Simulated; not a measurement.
# Ta: energy along a strain

Ta, P6_3/mmc, a = 2.867 Å, c = 5.091 Å. This isn't the element's structure at ambient conditions. The program: PBEsol, PAW, 420 eV, Γ-centred 24×24×12 mesh on 2 atoms, Gaussian smearing 0.15 eV; no spin polarisation. Cell vectors (Å): 2.867 0.000 0.000; -1.433 2.483 0.000; 0.000 0.000 5.091. The cell is strained by x per cent times the pattern (0 0 0 0 0 1) in the order xx yy zz yz xz xy (engineering shears), with fractional coordinates held. y is the free energy over the start, V0 = 18.121 Å³/atom. Symmetry makes y even in x.

| x (%) | y (meV/atom) |
| --- | --- |
| -6.00 | ? |
| -3.00 | 1.68 |
| 0.00 | 0.00 |
| 1.50 | 0.44 |
| 4.50 | 3.34 |
| 5.25 | 4.11 |

Problem. Fit y = c2 x² + c4 x⁴ to the other rows, get the stiffness along the pattern, and predict the missing energy.

Solution. Least squares on the rows shown. y = 0.2059 x² − 0.002051 x⁴. The clamped-ion stiffness p·C·p = 2 × 2.059 eV × 160.2 / 18.121 Å³ = 36 GPa, which is C66 in these axes. At x = -6.00 the fit asked for gives 4.75 meV/atom. The run gave 4.73 meV/atom, so the fit is 0.02 meV/atom too high, a small miss on the scale of the series.

Spin–orbit coupling is left out, which can shift energies with elements as heavy as these.

Cost: 6 runs of about 5.1 core-minutes in all, on Arm Neoverse V1 (shared hosts).

The hexagonal cell resists basal shear, but only weakly for a refractory metal, and the resistance fades quickly. The negative quartic term is more than a small correction: the energy climbs less steeply beyond 4.50 % than just before it, so the curve has passed an inflection and the shear stress is already falling within the sampled range.

This softness probably reflects tantalum's d-band filling. With a group 5 electron count, the bcc structure places the Fermi level near a pseudogap between bonding and antibonding d states, an advantage that hexagonal packing lacks. Basal shear is also related by symmetry to the strain component of the Burgers path between hcp and bcc. The other component, a shuffle of alternate basal planes, is blocked here because the fractional coordinates are held. Since this shuffle couples linearly to the shear, 36 GPa is an upper bound on the relaxed C66, provided the shuffle mode is itself stable. The positive curvature therefore doesn't establish that hexagonal tantalum is metastable.
